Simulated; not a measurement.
## Pd₃Pt: course of a relaxation

All numbers below come from DFT PBE, scalar-relativistic, plane waves, PAW. Run with 420 eV cutoff, 8×9×9 k-mesh, Gaussian smearing of 0.10 eV, collinear spin.

What was changed: 2 of 8 Pd sites taken by Pt, cell and atoms relaxed.

Spin-orbit coupling is left out, which matters for the bands and energies of heavy elements.

Command:

```bash
dft run input.yaml --threads 1 --pin off --max-ram 2560MiB --backend cpu --events-out ev --progress --plain --runs-dir out
```

Input:

```yaml
crystal:
  lattice:
    - [0.0, 0.0, -4.6608641866]
    - [-5.5443806775, 0.0, 0.0]
    - [2.7721903387, 4.8015745149, 0.0]
  atoms:
    - { symbol: Pd, position: [0.25, 0.3333333333, 0.1666666667], spin: 0.41 }
    - { symbol: Pt, position: [0.25, 0.8333333333, 0.1666666667] }
    - { symbol: Pt, position: [0.25, 0.3333333333, 0.6666666667] }
    - { symbol: Pd, position: [0.25, 0.8333333333, 0.6666666667], spin: 0.41 }
    - { symbol: Pd, position: [0.75, 0.6666666667, 0.3333333333], spin: 0.41 }
    - { symbol: Pd, position: [0.75, 0.1666666667, 0.3333333333], spin: 0.41 }
    - { symbol: Pd, position: [0.75, 0.6666666667, 0.8333333333], spin: 0.41 }
    - { symbol: Pd, position: [0.75, 0.1666666667, 0.8333333333], spin: 0.41 }
basis:
  ecutwfc: 420
kpoints:
  mp_grid: { grid: [8, 9, 9] }
hamiltonian:
  xc: pbe
scf:
  occupations: { method: gaussian, width: 0.1 }
output:
  forces: true
  stress: true
  eigenvalues: true
  populations: true
magnetization:
  spin_polarized: true
relax:
  adjacent_minimum: "off"
  f_tol: 0.015
  max_steps: 60
  cell: { stress_tol: 0.15 }
```

F is the free energy. Steps run on the plane waves of an earlier cell, but the last one, and at times one on the way, on a freshly chosen basis, so a repeated geometry can differ a little in energy.

Steps:

```csv
step,F − F(1) (eV),largest force component (eV/Å),V (Å³/atom),P (GPa)
1,0.0000,0.104,15.510,-0.80
2,-0.0010,0.050,15.356,1.07
3,-0.0034,0.009,15.444,-0.01
4,-0.0032,0.009,15.444,0.00
```

Relaxed structure:

```yaml
crystal:
  lattice:
    - [0.00000, 0.00000, -4.65576]
    - [-5.53669, -0.00193, 0.00000]
    - [2.77002, 4.79395, 0.00000]
  atoms:
    - { symbol: Pd, position: [0.25000, 0.33338, 0.16662] }
    - { symbol: Pt, position: [0.25000, 0.83364, 0.16636] }
    - { symbol: Pt, position: [0.25000, 0.33364, 0.66636] }
    - { symbol: Pd, position: [0.25000, 0.83338, 0.66662] }
    - { symbol: Pd, position: [0.75000, 0.66724, 0.33276] }
    - { symbol: Pd, position: [0.75000, 0.16574, 0.33426] }
    - { symbol: Pd, position: [0.75000, 0.66574, 0.83426] }
    - { symbol: Pd, position: [0.75000, 0.16724, 0.83276] }
```

Symmetry: Pmm2, No. 25, orthorhombic system. The conventional cell has a = 2.767 Å, b = 4.656 Å, c = 4.796 Å, α = 90.00°, β = 90.00°, γ = 90.00°. Pd (site symmetry mm2) is surrounded by 4 Pt at 2.77 Å and 8 Pd at 2.77 to 2.83 Å. Pt (site symmetry mm2) is surrounded by 10 Pd at 2.77 to 2.82 Å and 2 Pt at 2.77 Å. Around Pd (site symmetry mm2) lie 10 Pd at 2.76 to 2.82 Å and 2 Pt at 2.82 Å. Around Pd (site symmetry mm2) lie 8 Pd at 2.76 to 2.83 Å and 4 Pt at 2.82 Å.

The run converged. Time: 10 min on 1 thread of AMD EPYC 9R45 96-Core Processor (Zen 5) (shared host), peak memory 1.9 GiB.